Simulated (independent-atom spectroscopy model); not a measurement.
## KSbO₂: microprobe k-ratios

Material: KSbO₂, density 4.282 g/cm³ (from a DFT-relaxed cell). Simulated microprobe data: single-scattering Monte Carlo (8000 tracks, Dirac elastic cross sections, Joy-Luo stopping), k-ratios against notional pure-element standards, absorption on the way out, no fluorescence or Coster-Kronig feeding. H to Be give no line. Absorption of lines under 1 keV comes from tables that are poor there, so their k-ratios are uncertain by tens of per cent; lines near an edge of the matrix are ill-defined too.

Input settings:

```yaml
task: "epma"
elements: ["K", "Sb", "O"]
counts: [1, 1, 2]
density: 4.282   # g/cm^3
beam_energy: 20.0   # keV
take_off_angle: 52.5   # deg
```

Beam 20 keV at normal incidence, take-off angle 52.5°.

| line | mass share (%) | k-ratio | k / mass fraction | escaping fraction | mean depth (nm) |
| --- | --- | --- | --- | --- | --- |
| K Kα | 20.3 | 0.205 | 1.01 | 0.88 | 620 |
| Sb Lα | 63.1 | 0.581 | 0.92 | 0.91 | 610 |
| O Kα | 16.6 | 0.0729 | 0.44 | 0.21 | 720 |

Run: 0.98 s of CPU time on 1 thread of Intel(R) Xeon(R) Processor @ 2.60GHz (shared host), peak memory 0.87 GiB. The time includes the standards where they had not yet been cached.
